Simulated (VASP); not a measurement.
# LaN (P4/nmm) in VASP: evGW0 quasiparticle levels with LDA

Aim: the evGW0 quasiparticle levels of LaN with LDA.

All numbers are computed with VASP 6.6.1; they aren't measurements. Logs are shortened: lines on timing, memory, paths and dates and some standing lists are left out, and cuts for length are marked.

**1. The crystal as given**

The structure is tetragonal, space group P4/nmm (No. 129). Conventional cell: a = 4.458 Å, b = 4.458 Å, c = 3.756 Å, α = 90.00°, β = 90.00°, γ = 90.00°. Around La (site symmetry 4mm) lie 4 N at 2.44 Å. Around N (site symmetry -4m2) lie 4 La at 2.44 Å.

The cell comes from a database or a generator and needn't be the stable form of this composition.

**2. EvGW0 quasiparticle levels, LDA**

POSCAR reads:

```
LaN
1.0
    4.4584850000      0.0000000000      0.0000000000
    0.0000000000      4.4584850000      0.0000000000
    0.0000000000      0.0000000000      3.7561090000
La N
2 2
Direct
    0.0000000000      0.5000000000      0.7385100000
    0.5000000000      0.0000000000      0.2614900000
    0.0000000000      0.0000000000      0.0000000000
    0.5000000000      0.5000000000      0.0000000000
```

INCAR.step1 reads:

```
SYSTEM = LaN
PREC     = Accurate       ! precision mode
ENCUT    = 500            ! plane-wave cutoff, eV
EDIFF    = 1E-8           ! SCF threshold, eV
ISMEAR   = 0              ! smearing method
SIGMA    = 0.01           ! smearing width, eV
LREAL    = .FALSE.        ! projectors in reciprocal space
LASPH    = .TRUE.         ! aspherical terms in the spheres
NELM     = 60             ! most SCF steps
ALGO     = Normal         ! electronic algorithm
LWAVE    = .TRUE.         ! write WAVECAR
LCHARG   = .FALSE.        ! write CHGCAR
GGA      = CA             ! functional
KPAR     = 4
```

INCAR.step2 reads:

```
SYSTEM = LaN
PREC     = Accurate       ! precision mode
ENCUT    = 500            ! plane-wave cutoff, eV
EDIFF    = 1E-8           ! SCF threshold, eV
ISMEAR   = 0              ! smearing method
SIGMA    = 0.01           ! smearing width, eV
LREAL    = .FALSE.        ! projectors in reciprocal space
LASPH    = .TRUE.         ! aspherical terms in the spheres
NELM     = 1              ! most SCF steps
ALGO     = Exact          ! electronic algorithm
LWAVE    = .TRUE.         ! write WAVECAR
LCHARG   = .FALSE.        ! write CHGCAR
GGA      = CA             ! functional
NBANDS   = 327            ! bands
LOPTICS  = .TRUE.         ! frequency-dependent dielectric function
ISTART   = 1            
KPAR     = 4
```

INCAR.step3 reads:

```
SYSTEM = LaN
PREC     = Accurate       ! precision mode
ENCUT    = 500            ! plane-wave cutoff, eV
EDIFF    = 1E-8           ! SCF threshold, eV
ISMEAR   = 0              ! smearing method
SIGMA    = 0.01           ! smearing width, eV
LREAL    = .FALSE.        ! projectors in reciprocal space
LASPH    = .TRUE.         ! aspherical terms in the spheres
ALGO     = EVGW0          ! electronic algorithm
LWAVE    = .FALSE.        ! write WAVECAR
LCHARG   = .FALSE.        ! write CHGCAR
GGA      = CA             ! functional
NELMGW   = 4            
NBANDS   = 327            ! bands
ENCUTGW  = 150            ! cutoff of the response function
NOMEGA   = 50             ! frequency points
PRECFOCK = Fast         
ISTART   = 1            
NBANDSGW = 24           
KPAR     = 4
```

KPOINTS reads:

```
Automatic mesh
0
G
  4 4 4
  0 0 0
```

Potentials or basis: VASP PAW LDA potentials, release 64 (La_GW, N_GW).

Command:

```bash
cat potpaw_LDA.64/La_GW/POTCAR potpaw_LDA.64/N_GW/POTCAR > POTCAR
cp INCAR.step1 INCAR
mpirun -np 4 vasp_std > vasp.out
cp INCAR.step2 INCAR
mpirun -np 4 vasp_std > vasp.out
cp INCAR.step3 INCAR
mpirun -np 4 vasp_std > vasp.out
```

OUTCAR:

```text
SYSTEM = LaN
   PREC = Accurate
   ENCUT = 500
   EDIFF = 1E-8
   ISMEAR = 0
   LREAL = .FALSE.
   LASPH = .TRUE.
   GGA = CA
   NELMGW = 4
   ENCUTGW = 150
   PRECFOCK = Fast
   ISTART = 1

 ion  position               nearest neighbor table
   1  0.000  0.500  0.739-   3 2.44   4 2.44   3 2.44   4 2.44
   2  0.500  0.000  0.261-   3 2.44   4 2.44   4 2.44   3 2.44
   3  0.000  0.000  0.000-   1 2.44   2 2.44   1 2.44   2 2.44
   4  0.500  0.500  0.000-   1 2.44   2 2.44   2 2.44   1 2.44

  LATTYP: Found a simple tetragonal cell.
 ALAT       =     4.4584850000
 C/A-ratio  =     0.8424630788

  Lattice vectors:

 A1 = (   4.4584850000,   0.0000000000,   0.0000000000)
 A2 = (   0.0000000000,   4.4584850000,   0.0000000000)
 A3 = (   0.0000000000,   0.0000000000,   3.7561090000)

Analysis of symmetry for initial positions (statically):
=====================================================================
 Subroutine PRICEL returns:
 Original cell was already a primitive cell.

 Routine SETGRP: Setting up the symmetry group for a
 simple tetragonal supercell.

 Subroutine GETGRP returns: Found 16 space group operations
 (whereof  8 operations were pure point group operations)
 out of a pool of 16 trial point group operations.

The static configuration has the point symmetry D_2d.
 The point group associated with its full space group is D_4h.

Analysis of symmetry for dynamics (positions and initial velocities):
=====================================================================
 Subroutine PRICEL returns:
 Original cell was already a primitive cell.

 Routine SETGRP: Setting up the symmetry group for a
 simple tetragonal supercell.

 Subroutine GETGRP returns: Found 16 space group operations
 (whereof  8 operations were pure point group operations)
 out of a pool of 16 trial point group operations.

The dynamic configuration has the point symmetry D_2d.
 The point group associated with its full space group is D_4h.

 Subroutine INISYM returns: Found 16 space group operations
 (whereof  8 operations are pure point group operations),
 and found     1 'primitive' translations

----------------------------------------------------------------------------------------

                                     Primitive cell
[... 51 lines left out ...]
            Coordinates               Weight
  0.000000  0.000000  0.000000      1.000000
  0.250000  0.000000  0.000000      4.000000
  0.500000  0.000000  0.000000      2.000000
  0.250000  0.250000  0.000000      4.000000
  0.500000  0.250000  0.000000      4.000000
  0.500000  0.500000  0.000000      1.000000
[... 10 lines left out ...]
  0.500000  0.250000  0.500000      4.000000
  0.500000  0.500000  0.500000      1.000000
   k-points           NKPTS =     18   k-points in BZ     NKDIM =     64   number of bands    NBANDS=    327
   number of dos      NEDOS =    301   number of ions     NIONS =      4
   total plane-waves  NPLWV =  36288
   dimension x,y,z NGX =    36 NGY =   36 NGZ =   28
   dimension x,y,z NGXF=    72 NGYF=   72 NGZF=   56
   ions per type =               2   2
   NGX,Y,Z   is equivalent  to a cutoff of  13.42, 13.42, 12.39 a.u.
   NGXF,Y,Z  is equivalent  to a cutoff of  26.85, 26.85, 24.79 a.u.
 SYSTEM =  LaN
   PREC   = accura    normal or accurate (medium, high low for compatibility)
   ISTART =      1    job   : 0-new  1-cont  2-samecut
   ICHARG =      0    charge: 1-file 2-atom 10-const
   ISPIN  =      1    spin polarized calculation?
   LNONCOLLINEAR =      F non collinear calculations
   LSORBIT =      F    spin-orbit coupling
   LASPH  =      T    aspherical Exc in radial PAW
   ENCUT  =  500.0 eV  36.75 Ry    6.06 a.u.   8.13  8.13  6.85*2*pi/ulx,y,z
   NELM   =     60;   NELMIN=  2; NELMDL=  0     # of ELM steps
   EDIFF  = 0.1E-07   stopping-criterion for ELM
   LREAL  =      F    real-space projection
   EDIFFG = 0.1E-06   stopping-criterion for IOM
   NSW    =      0    number of steps for IOM
   IBRION =     -1    ionic relax: 0-MD 1-quasi-New 2-CG
   NFREE  =      0    steps in history (QN), initial steepest desc. (CG)
   ISIF   =      0    stress and relaxation
   ISYM   =      3    0-nonsym 1-usesym 2-fastsym
   POTIM  = 0.5000    time-step for ionic-motion
   TEBEG  =    0.0;   TEEND  =   0.0 temperature during run
   PSTRESS=    0.0 pullay stress
   NELECT =      32.0000    total number of electrons
   NUPDOWN=      -1.0000    fix difference up-down
   EMIN   =  10.00;   EMAX   =-10.00  energy-range for DOS
   EFERMI =   0.00;   METHOD = LEGACY
   ISMEAR =     0;   SIGMA  =   0.01  broadening in eV -4-tet -1-fermi 0-gaus
   EFERMI_NEDOS =   21; number of points for ismear=-14 and -15
   IALGO  =     38    algorithm
   IMIX   =      4    mixing-type and parameters
     AMIX     =   0.40;   BMIX     =  1.00
     AMIX_MAG =   1.60;   BMIX_MAG =  1.00
  volume/ion in A,a.u.               =      18.67       125.96
  Fermi-wavevector in a.u.,A,eV,Ry     =   1.234300  2.332488 20.728412  1.523495
  Thomas-Fermi vector in A             =   2.368995
   LORBIT       =      0    0 simple, 1 ext, 2 COOP (PROOUT), +10 PAW based schemes
   GGA     = CA    functional components
   LHFCALC =     T    Hartree Fock is set to
   PRECFOCK=fast      Normal, Fast or Accurate (Low or Medium for compatibility)
   ENCUT4O =  -1.0   cutoff for four orbital integrals eV
   NKREDX  =     1    reduce k-point grid by
   NKREDY  =     1    reduce k-point grid by
   NKREDZ  =     1    reduce k-point grid by
   AEXX    =    1.0000 exact exchange contribution
   HFSCREEN=    0.0000 screening length (either q_TF or 0.3 A-1)
   HFSCREENC=   0.0000 screening length for correlation (either q_TF or 0.3 A-1)
   ENCUTFOCK=  -1.0 apply spherical cutoff to Coloumb kernel
   IVDW    =     0    specifies the selected vdW correction
   LEPSILON=     F    determine dielectric tensor
   LRPA    =     F    only Hartree local field effects (RPA)
   LRPAFORCE           =     F    calculate RPA forces
   ENCUTGW             = 150.0    cutoff for response function in eV
   ENCUTGWSOFT         = 120.0    soft cutoff for Coulomb kernel in GW response function in eV
   ENCUTLF             =  -1.0    cutoff for local field effects
   NELMGW              =     4    number of iterations in solving QP/BSE equation
   NELMHF              =     1    number of iterations in the inner HF iteration
   NKREDLFX            =     1    NKREDLFY  =   1   NKREDLFZ  =   1
 non-spin polarized calculation
 Gauss-broadening in eV      SIGMA  =   0.01
  energy-cutoff  :      500.00
  volume of cell :       74.66
 maximum number of plane-waves:      1944
 NGX is ok and might be reduce to    36
  NGX = 18; NGY = 18; NGZ = 16
   NGX = 17   NGY = 17   NGZ = 13
 maximum number of plane-waves:       322
 NGX is ok and might be reduce to    18

 QP shifts <psi_nk| G(iteration)W_0 |psi_nk>: iteration 1
 for sc-GW calculations column KS-energies equals QP-energies in previous step
 and V_xc(KS)=  KS-energies - (<T + V_ion + V_H > + <T+V_H+V_ion>^1  + <V_x>^1)

 k-point   1 :       0.0000    0.0000    0.0000
  band No.  KS-energies  QP-energies   sigma(KS)   V_xc(KS)     V^pw_x(r,r')   Z            occupation Imag(sigma)

      1     -22.6451     -22.9486     -16.7351     -16.2148     -26.2057       0.5834       2.0000       1.5212
      2     -22.2367     -22.5580     -16.9988     -16.4654     -26.2288       0.6022       2.0000       1.3923
      3      -7.0044      -7.6815     -15.7455     -14.7913     -20.9000       0.7097       2.0000       0.8135
      4      -7.0044      -7.6815     -15.7455     -14.7913     -20.9000       0.7097       2.0000       0.8135
      5      -6.8389      -7.3821     -16.0452     -15.2501     -21.6886       0.6832       2.0000       0.6968
      6      -5.7840      -6.4550     -16.4121     -15.5032     -20.9944       0.7384       2.0000       0.6037
[... 1852 lines left out ...]
      5      -7.1999      -7.2104     -16.1197       8.9051     -21.0939       0.7139       2.0000       0.7524
      6      -7.1999      -7.2104     -16.1197       8.9051     -21.0939       0.7139       2.0000       0.7524
[... 11 lines left out ...]
     18      14.0870      14.0968     -11.3317      25.4328      -4.3285       0.6918       0.0000      -0.3390
     19      15.5606      15.5765     -11.9451      27.5314      -2.4253       0.6148       0.0000      -0.9016
     20
```

OUTCAR.step1:

```text
SYSTEM = LaN
   PREC = Accurate
   ENCUT = 500
   EDIFF = 1E-8
   ISMEAR = 0
   LREAL = .FALSE.
   LASPH = .TRUE.
   NELM = 60
[... 636 lines left out ...]
      2.22924      0.00000      0.98218         0.000000      0.000000     -0.220640
      0.00000      0.00000      0.00000         0.000000     -0.000000      0.000000
      2.22924      2.22924      0.00000        -0.000000      0.000000      0.000000
 -----------------------------------------------------------------------------------
    total drift:                                0.000000      0.000000      0.000000

  FREE ENERGIE OF THE ION-ELECTRON SYSTEM (eV)
  ---------------------------------------------------
  free  energy   TOTEN  =       -34.1453749911 eV

  energy  without entropy=      -34.1453749911  energy(sigma->0) =      -34.14537499
```

It took 26 min on 4 MPI ranks of Intel Xeon Platinum 8559C (Emerald Rapids), shared host; peak memory 1.7 GiB.

Results:

```yaml
Band_gap_on_the_k_mesh_mean-field_level: 1.63 eV, indirect (least direct gap 1.90 eV)
Quasiparticle_gap: 2.10 eV
Least_direct_quasiparticle_gap: 2.39 eV
```

Quasiparticle gap after each update of the energies (eV): 1.95, 2.07, 2.09, 2.10

Caveat: bands, screening cutoff and mesh are small and nothing is extrapolated, so the quasiparticle values aren't converged; spin-orbit coupling is left out, which moves the levels of the heavy elements. A k mesh can miss the band edges.
